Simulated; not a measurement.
Take a crystal in which In has been replaced by Al on all its sites, with the cell rescaled by a rough guess (in some cases also distorted within its space group) and nothing relaxed:

```
CELL_PARAMETERS angstrom
3.71831 0.00000 0.00000
0.00000 3.98363 0.00000
0.00000 0.00000 7.99976
ATOMIC_POSITIONS crystal
Al 0.00000 0.00000 0.12399
Al 0.50000 0.50000 0.87601
Cl 0.00000 0.50000 0.66554
Cl 0.50000 0.00000 0.33446
O 0.50000 0.00000 0.95780
O 0.00000 0.50000 0.04220
```

These are results of DFT PBEsol, scalar-relativistic, plane waves, PAW, not measurements.

Plane waves to 420 eV, a k mesh through Γ of 6×6×4 on the computed 6-atom cell and Gaussian smearing (0.02 eV); no spin polarisation.

Q: What pressure does the cell carry?

A: The pressure is -20.0 GPa (positive in compression), so the cell would contract.

Q: Is it a metal on this mesh?

A: No: the gap is 2.62 eV, the least direct gap 2.62 eV.

Q: What is its energy against the elements in their standard states?

A: -1.895 eV/atom at this unrelaxed geometry, with the elements in the same functional.

The cell holds layers, and where no dispersion correction was added their binding is poorly described.

Cost: 4 timed runs behind this took 0.42 to 13 s of wall time each, on 1 to 4 threads (processor not recorded). Among them: PBEsol single point, 13 s on one thread. The program was a development build.
